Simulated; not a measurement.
# CdPdF6 (R-3): one cell under locks on the spin (series 3)

Task: run CdPdF6 (R-3) at one cell with the spin set up in several ways. Cell and atoms stay fixed.

Method: DFT PBEsol+U (U_eff = 4 eV on Pd d), plane waves, PAW.

## 1. Starting point

It takes space group R-3 (No. 148, trigonal). The conventional cell has a = 5.080 Å, b = 5.080 Å, c = 14.390 Å, α = 90.00°, β = 90.00°, γ = 120.00°. Cd (site symmetry -3) has 6 F at 2.08 Å as nearest neighbours. Pd (site symmetry -3) is surrounded by 6 F at 2.07 Å. F (site symmetry 1) is surrounded by 1 Pd at 2.07 Å and 1 Cd at 2.08 Å.

As a file:

```xyz
8
Lattice="2.5400 1.4665 4.7967 -2.5400 1.4665 4.7967 0.0000 -2.9329 4.7967" Properties=species:S:1:pos:R:3 pbc="T T T"
Cd    0.0000    0.0000    7.1950
Pd    0.0000    0.0000    0.0000
F    -0.8458   -1.4679    5.9910
F    -0.8484    1.4665    5.9910
F     1.6942    0.0015    5.9910
F     0.8458    1.4679    8.3990
F     0.8484   -1.4665    8.3990
F    -1.6942   -0.0015    8.3990
```

The runs: site moments held (series factor 0.95; the input gives the size); total moment held at first, then free, 2.00 μB per cell; total moment locked, 3.60 μB per cell.

An earlier series on this cell reached its lowest free state from «ferromagnetic start, free, natural orbitals of the symmetric run filled by rank», perhaps among other starts (it ended without moments).

## 2. Site moments held (series factor 0.95; the input gives the size)

input.yaml reads:

```yaml
crystal:
  lattice:
    - [2.54000032, 1.46646987, 4.79667022]
    - [-2.54000032, 1.46646987, 4.79667022]
    - [0.0, -2.93293974, 4.79667022]
  atoms:
    - { symbol: Cd, position: [0.5, 0.5, 0.5] }
    - { symbol: Pd, position: [0.0, 0.0, 0.0], spin: 3.8 }
    - { symbol: F, position: [0.083, 0.416, 0.75] }
    - { symbol: F, position: [0.416, 0.75, 0.083] }
    - { symbol: F, position: [0.75, 0.083, 0.416] }
    - { symbol: F, position: [0.917, 0.584, 0.25] }
    - { symbol: F, position: [0.584, 0.25, 0.917] }
    - { symbol: F, position: [0.25, 0.917, 0.584] }
basis:
  ecutwfc: 420
  ecutrho_ratio: 4
kpoints:
  mp_grid: { grid: [5, 5, 5] }
hamiltonian:
  xc: pbesol
  hubbard:
    sites:
      - { site: 1, l: d, u_eff: 4.0, starting_ns: [{ spin: up, occupation_matrix: s1up }, { spin: down, occupation_matrix: s1down }] }
    occupation_matrices:
      s1up:
        matrix:
          - [0.97, 0.0, 0.0, 0.0, 0.0]
          - [0.0, 0.97, 0.0, 0.0, 0.0]
          - [0.0, 0.0, 0.97, 0.0, 0.0]
          - [0.0, 0.0, 0.0, 0.97, 0.0]
          - [0.0, 0.0, 0.0, 0.0, 0.97]
      s1down:
        matrix:
          - [0.02, 0.0, 0.0, 0.0, 0.0]
          - [0.0, 0.02008, 0.00493, -5.0e-05, -0.00698]
          - [0.0, 0.00493, 0.33611, -0.00329, -0.4476]
          - [0.0, -5.0e-05, -0.00329, 0.02003, 0.00465]
          - [0.0, -0.00698, -0.4476, 0.00465, 0.65378]
    ns_hold: { iters: 8 }
scf:
  occupations: { method: gaussian, width: 0.05 }
  lower_state_search: "off"
  max_iter: 150
output:
  forces: true
  stress: true
  eigenvalues: true
  populations: true
  hubbard: { sites: [{ site: 1, l: d }] }
magnetization:
  spin_polarized: true
  spin_locking: { lock_spins: true }
```

The typed matrices put 0.97 on the chosen orbitals and 0.02 on the others, and are held for 8 cycles. The lock stays on to the end, so the result is a constrained state.

Launch:

```
> dft run input.yaml --threads 4 --pin off --max-ram 6144MiB --backend cpu --events-out ev --progress --plain --runs-dir out
```

Output:

```text
Warning: crystal.symmetry: narrowed to the stabiliser of the occupation matrices — unitary ops 6 → 2; lowered by the specified shell (site 1, l: d); largest admitted image defect 4.4e-16, smallest excluded 4.7e-1 — at a splitting's scale: the group the occupation matrices' own texture admits
Warning: output.stress: scf.convergence.dr2_threshold = 1e-7 eV (the SCF's general default) is looser than the 8e-10 eV advised for a printed stress (1e-10 eV for each atom of the cell: 8). What an SCF threshold leaves in a stress goes as its square root, and in the free energy as the threshold itself, and one threshold admits the most on a small cell: of the crystals measured, under no hybrid functional and no lock of the moments, on runs that ended without the residual-converged pass, on stresses that held no estimate of that error, the worst erred by over 100 MPa in a component at 1e-7 eV an atom and by under 5 at 1e-10. Set scf.convergence.dr2_threshold to 8e-10 eV or tighter. The threshold is an SCF's pass mark: one that does not reach it within its budget of iterations ends unconverged, or closes short of it on a stop that the run arms, and scf.convergence.dr2_threshold's page says what that costs each kind of run
Warning: output.stress: the lock of the moments that magnetization.spin_locking holds to the close lets an SCF meet its threshold on dr2 anywhere within the lock's freeze window, and the stress can move with the moments there: no threshold on dr2 bounds that. The window is the square root of the freeze energy over magnetization.spin_locking.lambda. Set magnetization.spin_locking.freeze_energy_tol to 1e-7 of magnetization.spin_locking.lambda or tighter (1e-7 eV at magnetization.spin_locking.lambda's default), and hold the SCF's own gates tight with it: the threshold on dr2 and, on a non-collinear run, whose gate on the magnetisation can be let go, scf.convergence.magnetization_residual_energy_tol, under 2e-7 eV over the cell's volume in cubic angstroms (a run under these bars is not thereby shown to hold its stress)
Warning: RAYON_NUM_THREADS=4 ignored (pool sized by the plan → 4); use --threads N
Cd: projections on atomic orbitals take those of the free atom [Ar 3d10] 4s2 4p6 4d10 5s2, of charge +0.00 (hamiltonian.pseudopotentials.projection_atoms); the dataset's partial waves leave at most 1.3e-5 of an orbital's norm unspanned inside its sphere
Pd: projections on atomic orbitals take those of the free atom [Ar 3d10] 4s2 4p6 4d10, of charge +0.00 (hamiltonian.pseudopotentials.projection_atoms); the dataset's partial waves leave at most 1.0e-5 of an orbital's norm unspanned inside its sphere
F: projections on atomic orbitals take those of the free atom [He] 2s2 2p5, of charge +0.00 (hamiltonian.pseudopotentials.projection_atoms); the dataset's partial waves leave at most 1.6e-8 of an orbital's norm unspanned inside its sphere
Engine: dft, aarch64-unknown-linux-gnu
Pseudopotentials: kind: paw
Pseudopotential: Cd, paw, valence charge 20, recommended cutoff 420 eV (normal), Cd.paw
Pseudopotential: Pd, paw, valence charge 18, recommended cutoff 420 eV (normal), Pd.paw
Pseudopotential: F, paw, valence charge 7, recommended cutoff 420 eV (normal), F.paw
Functional definition: PBEsol
  exchange = pbesol_x
  correlation = pbesol_c
Crystal: 8 atoms, lattice volume = 107.201 Å³
Basis set: ecut = 420 eV, 2123 PW (Γ), exchange–correlation on 80×80×80 points (8 copies of the dense FFT grid, shifted against one another)
Bands: 51, of which v1, the nominal top of the filled ones, is band 40 counted from 1 (39 counted from 0)
Symmetry: 2 space group operations
k-points: 63 of 125
Non-local potential: Cd, projectors of the file, l = 0: 3, l = 1: 2, l = 2: 2, l = 3: 1
Non-local potential: Pd, projectors of the file, l = 0: 2, l = 1: 2, l = 2: 2, l = 3: 1
Non-local potential: F, projectors of the file, l = 0: 2, l = 1: 2, l = 2: 1
PAW form: soft (Blöchl's): semilocal exchange-correlation on the pseudo side does not see the compensation charge
PAW frozen core: Cd, regenerated for the run's functional, and the local potential with it (the file was generated under x = pbe(κ = 0.804, μ = 0.2195149727645171), c = pbe(β = 0.06672455060314922))
PAW frozen core: Pd, regenerated for the run's functional, and the local potential with it (the file was generated under x = pbe(κ = 0.804, μ = 0.2195149727645171), c = pbe(β = 0.06672455060314922))
PAW frozen core: F, regenerated for the run's functional, and the local potential with it (the file was generated under x = pbe(κ = 0.804, μ = 0.2195149727645171), c = pbe(β = 0.06672455060314922))
PAW one-centre angular grid: Cd, 590 points (default); XC on 64 Gauss nodes
PAW one-centre angular grid: Pd, 590 points (default); XC on 64 Gauss nodes
PAW one-centre angular grid: F, 110 points (default); XC on 64 Gauss nodes
Initial density: superposition of atomic densities (chi_scale 0.1, normalization cell, long waves kept (reshape's long-wave potential 0.08 eV rms))
Starting moments: Σ|m| = 3.8 μB on 1 of 8 sites
Initial wavefunctions: pseudopotential atomic-orbital guess
Functional: x = pbesol(κ = 0.804, μ = 0.12345679012345678), c = pbesol(β = 0.046)
SCF iter   1: F=-19858.629278 eV  HF=-19893.011872 eV  |F-HF|=3.44e1  |Δ(HF+E_count)|=         —  Δρ=8.89e-2 (↑7.78e-2 ↓8.89e-2)  dr2=3.71e1  dr2_m=7.07e-1  M=4.000 μB ∫|m|=4.001 μB  β_m=0.30  ethr=3.10e-3  ⟨swp⟩=6.1  Hψ=25323  notcnv=0  defer=14
preconditioner: auto → Resta (q_TF=auto, 2.598 Å⁻¹)  ε∞=3.7  [insulator: Δε(μ)=2.549 eV  Ē_g=17.539 eV  σ=0.050 eV  W_gap=1.00  n_scr=26 (ndim 8)  ℏωp=28.7 eV  f_vac=0.141  D(μ)=0.00/eV (n_scr^D=0)  ε∞_Penn≈3.7]
spin=Collinear: Resta preconditioning applied to the charge; magnetization (m = ρ↑ − ρ↓) channel mixes plain (no charge-response kernel on spin).
SCF iter   2: F=-19873.398325 eV  HF=-19884.544424 eV  |F-HF|=1.11e1  |Δ(HF+E_count)|=    8.47e0  Δρ=5.36e-2 (↑4.34e-2 ↓5.36e-2)  dr2=1.24e1  dr2_m=4.85e-1  M=4.000 μB ∫|m|=4.002 μB  β_m=0.49  ethr=3.10e-3  ⟨swp⟩=3.0  Hψ=13689  notcnv=0  defer=777
SCF iter   3: F=-19879.614079 eV  HF=-19881.122719 eV  |F-HF|=1.51e0  |Δ(HF+E_count)|=    3.42e0  Δρ=4.57e-2 (↑1.34e-2 ↓4.57e-2)  dr2=1.94e0  dr2_m=6.30e-1  M=3.762 μB ∫|m|=3.799 μB  β_m=0.75  ethr=3.10e-3  ⟨swp⟩=3.2  Hψ=13696  notcnv=0  defer=796
SCF iter   4: F=-19876.450436 eV  HF=-19883.927237 eV  |F-HF|=7.48e0  |Δ(HF+E_count)|=    2.80e0  Δρ=6.27e-2 (↑2.10e-2 ↓6.27e-2)  dr2=8.27e0  dr2_m=6.40e-1  M=4.000 μB ∫|m|=4.081 μB  β_m=0.53  ethr=2.42e-3  ⟨swp⟩=3.1  Hψ=13156  notcnv=0  defer=673  recentre
SCF iter   5: F=-19881.252287 eV  HF=-19881.450507 eV  |F-HF|=1.98e-1  |Δ(HF+E_count)|=    2.48e0  Δρ=9.69e-3 (↑7.33e-3 ↓9.69e-3)  dr2=2.55e-1  dr2_m=2.66e-2  M=4.000 μB ∫|m|=4.053 μB  β_m=0.51  ethr=2.42e-3  ⟨swp⟩=3.0  Hψ=13039  notcnv=0  defer=785
SCF iter   6: F=-19881.381839 eV  HF=-19881.517246 eV  |F-HF|=1.35e-1  |Δ(HF+E_count)|=   6.67e-2  Δρ=7.29e-3 (↑5.14e-3 ↓7.29e-3)  dr2=1.63e-1  dr2_m=1.31e-2  M=4.000 μB ∫|m|=4.067 μB  β_m=0.61  ethr=3.19e-4  ⟨swp⟩=2.0  Hψ=7376  notcnv=0  defer=791
SCF iter   7: F=-19881.522565 eV  HF=-19881.568012 eV  |F-HF|=4.54e-2  |Δ(HF+E_count)|=   5.08e-2  Δρ=5.00e-3 (↑2.12e-3 ↓5.00e-3)  dr2=5.32e-2  dr2_m=5.99e-3  M=4.000 μB ∫|m|=4.082 μB  β_m=0.65  ethr=2.03e-4  ⟨swp⟩=2.2  Hψ=7332  notcnv=0  defer=791
SCF iter   8: F=-19881.545280 eV  HF=-19881.549748 eV  |F-HF|=4.47e-3  |Δ(HF+E_count)|=   1.83e-2  Δρ=1.81e-3 (↑7.57e-4 ↓1.81e-3)  dr2=5.42e-3  dr2_m=9.01e-4  M=4.000 μB ∫|m|=4.088 μB  β_m=0.63  ethr=6.65e-5  ⟨swp⟩=1.4  Hψ=6855  notcnv=0  defer=787
SCF iter   9: F=-19881.528581 eV  HF=-19881.528608 eV  |F-HF|=2.71e-5  |Δ(HF+E_count)|=   2.11e-2  Δρ=3.59e-4 (↑2.46e-4 ↓3.59e-4)  dr2=8.27e-5  dr2_m=7.50e-5  M=4.000 μB ∫|m|=4.091 μB  β_m=0.63  ethr=6.77e-6  ⟨swp⟩=1.6  Hψ=6505  notcnv=0  defer=787
Mixer restart at iter 9: flushing history
[... 22 lines left out ...]
Constraint outer step 1 at iter 31: max|Δm| = 1.50e0 μB  λ_eff = 1.000 eV/μB²  [c0 t0: gradient δμ = -3.008e0 eV/μB]
[... 11 lines left out ...]
Constraint outer step 2 at iter 41: max|Δm| = 1.11e0 μB  λ_eff = 1.000 eV/μB²  [c0 t0: secant δμ = -8.588e0 eV/μB]
[... 6 lines left out ...]
Constraint outer step 3 at iter 46: max|Δm| = 1.80e-1 μB  λ_eff = 1.000 eV/μB²  [c0 t0: clipped δμ = -1.443e0 eV/μB]
[... 6 lines left out ...]
Constraint outer step 4 at iter 51: max|Δm| = 7.46e-2 μB  λ_eff = 1.000 eV/μB²  [c0 t0: clipped δμ = -5.966e-1 eV/μB]
[... 6 lines left out ...]
Constraint outer step 5 at iter 56: max|Δm| = 3.11e-2 μB  λ_eff = 1.000 eV/μB²  [c0 t0: clipped δμ = -2.491e-1 eV/μB]
[... 6 lines left out ...]
Constraint outer step 6 at iter 61: max|Δm| = 1.33e-2 μB  λ_eff = 1.000 eV/μB²  [c0 t0: clipped δμ = -1.065e-1 eV/μB]
[... 45 lines left out ...]
SCF iter 106: F=-19871.990045 eV  HF=-19871.989907 eV  |F-HF|=1.38e-4  |Δ(HF+E_count)|=   1.95e-3  Δρ=4.29e-4 (↑9.73e-6 ↓4.29e-4)  dr2=5.75e-5  dr2_m=4.51e-5  M=4.000 μB ∫|m|=4.454 μB  β_m=0.95  ethr=3.21e-9  ⟨swp⟩=3.0  Hψ=15526  notcnv=0  defer=661
SCF iter 107: F=-19871.987896 eV  HF=-19871.987892 eV  |F-HF|=4.20e-6  |Δ(HF+E_count)|=   2.02e-3  Δρ=7.54e-5 (↑8.54e-6 ↓7.54e-5)  dr2=1.93e-6  dr2_m=1.38e-6  M=4.000 μB ∫|m|=4.455 μB  β_m=0.97  ethr=3.21e-9  ⟨swp⟩=3.3  Hψ=16148  notcnv=0  defer=661
SCF iter 108: F=-19871.987652 eV  HF=-19871.987650 eV  |F-HF|=1.53e-6  |Δ(HF+E_count)|=   2.42e-4  Δρ=4.85e-5 (↑6.57e-6 ↓4.85e-5)  dr2=8.91e-7  dr2_m=5.65e-7  M=4.000 μB ∫|m|=4.454 μB  β_m=0.99  ethr=2.41e-9  ⟨swp⟩=3.0  Hψ=13285  notcnv=0  defer=661
SCF iter 109: F=-19871.987889 eV  HF=-19871.987888 eV  |F-HF|=4.42e-7  |Δ(HF+E_count)|=   2.38e-4  Δρ=2.54e-5 (↑3.72e-6 ↓2.54e-5)  dr2=2.33e-7  dr2_m=1.56e-7  M=4.000 μB ∫|m|=4.454 μB  β_m=0.99  ethr=1.11e-9  ⟨swp⟩=3.1  Hψ=15479  notcnv=0  defer=661
SCF iter 110: F=-19871.988163 eV  HF=-19871.988163 eV  |F-HF|=3.36e-7  |Δ(HF+E_count)|=   2.75e-4  Δρ=2.17e-5 (↑2.42e-6 ↓2.17e-5)  dr2=1.59e-7  dr2_m=1.16e-7  M=4.000 μB ∫|m|=4.455 μB  β_m=1.00  ethr=2.91e-10  ⟨swp⟩=3.0  Hψ=14972  notcnv=0  defer=661
SCF iter 111: F=-19871.987864 eV  HF=-19871.987862 eV  |F-HF|=1.80e-6  |Δ(HF+E_count)|=   3.01e-4  Δρ=4.88e-5 (↑2.35e-6 ↓4.88e-5)  dr2=7.43e-7  dr2_m=5.86e-7  M=4.000 μB ∫|m|=4.454 μB  β_m=1.00  ethr=1.98e-10  ⟨swp⟩=3.0  Hψ=14918  notcnv=0  defer=661  recentre
SCF iter 112: F=-19871.987916 eV  HF=-19871.987916 eV  |F-HF|=3.01e-7  |Δ(HF+E_count)|=   5.36e-5  Δρ=2.08e-5 (↑2.74e-6 ↓2.08e-5)  dr2=1.56e-7  dr2_m=1.05e-7  M=4.000 μB ∫|m|=4.454 μB  β_m=1.00  ethr=1.98e-10  ⟨swp⟩=3.0  Hψ=14792  notcnv=0  defer=661
SCF iter 113: F=-19871.987753 eV  HF=-19871.987753 eV  |F-HF|=3.31e-7  |Δ(HF+E_count)|=   1.63e-4  Δρ=2.11e-5 (↑1.61e-6 ↓2.11e-5)  dr2=1.45e-7  dr2_m=1.11e-7  M=4.000 μB ∫|m|=4.454 μB  β_m=1.00  ethr=1.95e-10  ⟨swp⟩=2.0  Hψ=10089  notcnv=0  defer=661
SCF iter 114: F=-19871.987842 eV  HF=-19871.987842 eV  |F-HF|=1.80e-7  |Δ(HF+E_count)|=   8.95e-5  Δρ=1.58e-5 (↑2.23e-6 ↓1.58e-5)  dr2=8.84e-8  dr2_m=6.15e-8  M=4.000 μB ∫|m|=4.454 μB  β_m=1.00  ethr=1.25e-10  ⟨swp⟩=11.0  Hψ=34725  notcnv=0
SCF iter 115: F=-19871.987897 eV  HF=-19871.987896 eV  |F-HF|=6.94e-8  |Δ(HF+E_count)|=   5.43e-5  Δρ=1.05e-5 (↑2.27e-6 ↓1.05e-5)  dr2=4.78e-8  dr2_m=2.69e-8  M=4.000 μB ∫|m|=4.454 μB  ethr=1.11e-10  ⟨swp⟩=5.5  Hψ=24768  notcnv=0
WARN: hamiltonian.hubbard: on 1 of 2 specified blocks the occupation matrix of this SCF's result fails the test of the specified filling. At site 1 ↓ (sites count from 0 in the list of atoms of the cell that this SCF solves) the least filled combination of the orbitals specified full has occupation 0.088, and the fullest combination of the orbitals specified empty has occupation 0.992; the filling counts as kept where the first is at least 0.75 and exceeds the second by more than 0.25. The state of this SCF's result may not hold the specified filling, though these bounds can also misjudge a state that does. This warning does not say which state is lower in energy, or whether the specified filling is a self-consistent state at all; see hamiltonian.hubbard.sites[].starting_ns, Limitations, and scf.initial_density.shell_occupations in the input reference
SCF 1 converged in 115 iterations: F = -19871.987897 eV  dr2 = 4.78e-8
this state was not tested for a lower state beside it, because a magnetisation constraint still acts at the end of the SCF (magnetization_constraint; see scf.lower_state_search)
SCF converged after 115 iterations
Magnetization: 4.0000 μB (42.0000 up, 38.0000 down)
Absolute magnetization: 4.4607 μB (∫|ρ↑−ρ↓|, with the PAW one-centre terms)
Spin contamination: 0.2625 ħ² per cell (⟨S²⟩ above its minimum at these occupations)
Per-site moments (μB) at R_I (Å): [(-0.007962530766062278, 0.8573431799498556), (3.7942810419953745, 0.8542005961103355), (-0.023989466119842276, 0.8542005961103359), (-0.008466515888119584, 0.8542005961103357), (-0.0229745101933552, 0.8542005961103359), (-0.02398946611984226, 0.8542005961103357), (-0.008466515888119525, 0.8542005961103355), (-0.02297451019335522, 0.8542005961103355)]
--- Magnetisation constraints (ε_frz = 1.0e-4 eV) ---
  site  kind      target   achieved (μB)  |Δ|max (μB)  g (eV/μB)  λ_eff  esc  ok   flags
  1     per_site  +3.8000  +3.7943        5.72e-3      -1.40e1    1.000  0    yes
Free energy (F): -19871.987897 eV
Harris-Foulkes:  -19871.987896 eV  (|F-HF|=6.94e-8)
Internal energy: -19871.987897 eV  (E = F + TS)
E sigma→0 (E₀):  -19871.987897 eV
Fermi energy:    6.839195 eV
--- Per-component energies (eV) ---
  E_band       = -1224.518370
  E_kinetic    = 2226.098885
  E_local      = -9932.110462  (includes V_loc(G=0)·N_el)
  E_nonlocal   = 702.147560
  E_hartree    = 4061.378288
  E_xc         = -806.036064
  E_vxc        = -1028.839061  (∫ρ·V_xc dr)
  E_hubbard    = 1.485497  (on-site DFT+U / exact-exchange correction)
  E_vhub       = -9.417118  (the Hubbard potential's part of the band-sum identity)
  E_paw        = -8854.070572  (= ΣΔE_a)
  E_vpaw       = -1252.041084  (= ΣTr[D̂ρ^β])
  E_aug_tail   = 0.012368  (compensation charges beyond the density's cutoff)
  E_constr_dc  = -53.127965  (∫m·b dr)
  E_ewald      = -7271.792552
  E_core_change = 0.899140  (= ΣΔE_core)
  E_smearing   = -0.000000  (= −TS)
  E_closure    = 0.000015  (closes the sum)
  E_penalty    = 0.080029  (constraint; not in F)
  Σ components = -19871.987897   (vs F -19871.987897, Δ=0.00e0)
--- Specified on-site occupations, and those of the state reported ---
  electrons in the specified blocks: 5.9000 specified, 6.1941 found
  site 1 (l=d) ↓: largest change of an orbital's occupation 0.9720; electrons 1.0500 specified, 1.5070 found; spectral distance 0.2336
  site 1 (l=d) ↑: largest change of an orbital's occupation 0.0404; electrons 4.8500 specified, 4.6872 found; spectral distance 0.0749
--- Forces (eV/Å), atoms counted from 1 ---
  atom   1  Cd     0.00000000     0.00000000     0.00000000
  atom   2  Pd     0.00000000     0.00000000     0.00000000
  atom   3  F      0.16970598    -1.97019816    -1.55872470
  atom   4  F     -2.18761927     0.95649144    -1.78035184
  atom   5  F      1.74282713     1.04631058    -1.57250006
  atom   6  F     -0.16970598     1.97019816     1.55872470
  atom   7  F      2.18761927    -0.95649144     1.78035184
  atom   8  F     -1.74282713    -1.04631058     1.57250006
  max |Σ_I F_I| component: 2.22e-16 eV/Å
--- Stress (GPa, compression-positive) ---
       -0.004637      -0.309596      -0.609975
       -0.309652       2.587278      -0.151322
       -0.609961      -0.151354       3.258737
  P = ⅓ Tr σ = 1.9471 GPa (19.471 kbar)
--- Band table (eV; the first three rows and the last of 126) ---
  k-point 0 ↑: bands = ["-104.5419", "-93.1755", "-70.3601", "-69.5153", "-69.0350", "-54.3597", "-54.3478", "-54.3401", "-20.9418", "-20.6452", "-20.1625", "-20.1218", "-18.9082", "-16.9330", "-16.3224", "-16.1149", "-16.0598", "-15.5078", "-15.3493", "-2.1299", "-0.8177", "-0.7500", "-0.1172", "-0.0855", "-0.0602", "0.2249", "0.3239", "0.7781", "1.8765", "1.9166", "2.6197", "2.7385", "2.7759", "2.8497", "2.9220", "3.2008", "3.2907", "3.2930", "3.3492", "3.3599", "4.6420", "4.7346", "7.0378", "13.1504", "13.2974", "14.4534", "14.6377", "17.5838", "17.8387", "18.1317", "18.1640"]
[... 3 lines left out ...]
Occupation matrices written to <dir>
--- Löwdin populations: 8 sites ---
  site symbol       q [e]    m [muB]
     0     Cd     18.4066     0.0008
     1     Pd     14.1809     3.1659
     2      F      7.7204     0.0201
     3      F      7.7130     0.0345
     4      F      7.7208     0.0211
     5      F      7.7204     0.0201
     6      F      7.7130     0.0345
     7      F      7.7208     0.0211
  spilling = 0.013798 (of n_electrons = 80.000000)
--- Occupation matrices: 1 shell (run DFT+U table (all-electron-ortho-atomic); ε = 2.00e-2, under-converged) ---
  Pd1 d_4D: site group C3i (-3)
  Pd1 d_4D up     Tr n = 4.6872  λ = 0.930 0.931 0.933 0.947 0.947  [5× z2 0.20 (T2g 0.60) Eg(0.80)]
  Pd1 d_4D dn     Tr n = 1.5070  λ = 0.087 0.088 0.166 0.174 0.992  [2× z2 0.49 (T2g 1.00) Eg(0.51) | 2× yz 0.37 (Eg 1.00) Eg(1.00) | x2-y2 0.67 (T2g 1.00) Eg(0.99)]
  specified occupation → Pd1 d_4D up: matrix, ‖Δ‖_F = 0.0749, Tr Δ = +0.1628, displaced = 0.0814, d_λ = 0.0749; orbital distance = 0.0000
  specified occupation → Pd1 d_4D dn: matrix, ‖Δ‖_F = 1.3316, Tr Δ = -0.4570, displaced = 1.1110, d_λ = 0.2336; orbital distance = 1.4142
  Tr n, λ and their labels are of the run-group-symmetrised matrices; stabiliser: 2 of 12 elements of G0×{1,Θ} (closed), max defect 1.0e-15 at τ = 6.0e-3
```

Wall time 2.1 min (4 threads of Arm Neoverse V1, shared host); peak memory 0.91 GiB.

It ends with a gap on the mesh of 0.40 eV, pressure 1.9 GPa, moments in spheres Pd 3.79 μB, largest force component 2.19 eV/Å, 2 symmetry operations imposed. The program reports that the typed filling wasn't kept.

The shells' filling, with natural orbitals sorted by occupation:

```csv
shell,channel,electrons,over 0.8,0.2 to 0.8,under 0.2
Pd 4d (atom 2),up,4.69,5,0,0
Pd 4d (atom 2),down,1.51,1,0,4
```

[end of part 1 of 3]
